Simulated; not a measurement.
CsTiS2:

```
Cs Ti S
1.0
     1.86508    1.07680    7.96478
    -1.86508    1.07680    7.96478
     0.00000   -2.15360    7.96478
Cs Ti S
1 1 2
Direct
  0.83316 0.83316 0.83316
  0.00248 0.00248 0.00248
  0.39182 0.39182 0.39182
  0.61254 0.61254 0.61254
```

The cell comes from a database or a generator and needn't be the stable form of this composition.

```yaml
Program: an electronic-structure code
Task: relaxation of cell and atoms
Functional: PBE
Dispersion: D4
Potentials_or_basis: built-in PAW
Cutoff: "420 eV (not typed: the program's choice for these potentials)"
k_mesh: 8 × 8 × 8
Occupations: fermi-dirac, width 0.05 eV
Spin: no spin polarisation
```

At the start: volume 23.99 Å³/atom.

Q: Where does the relaxation end?

A: It ends after 5 steps and the volume is 22.69 Å³/atom (-5.4 %); space group R3m (No. 160, to 0.05 Å).

Step by step:
```
step  energy change (eV)  largest force (eV/Å)  volume (Å³)
   1              0.0000                0.0245        95.97
   2             -0.0502                0.2580        90.72
   3             -0.0504                0.2428        90.13
   4             -0.0556                0.0033        90.75
   5             -0.0554                0.0032        90.75
```

Final structure:
```
Cs Ti S
1.0
     1.81424    1.04745    7.95913
    -1.81424    1.04745    7.95913
     0.00000   -2.09490    7.95913
Cs Ti S
1 1 2
Direct
  0.83319 0.83319 0.83319
  0.00251 0.00251 0.00251
  0.39291 0.39291 0.39291
  0.61139 0.61139 0.61139
```

Caveat: the plane-wave basis is chosen anew once the cell has moved, so the energies of steps on either side of that aren't comparable; pairwise dispersion overbinds metals, which lowers pressure and volume.

The PBE+D4 cell relaxation behind this (4 atoms in its input) needed 45 s of wall time on 2 threads of Arm Neoverse V1, with a peak memory of 0.44 GiB. Launch command: `dft run input.yaml --threads 2 --pin off --max-ram 5632MiB --backend cpu --events-out ev --progress --plain --runs-dir out`. The host was shared, so the time is rough. The program was a development build.
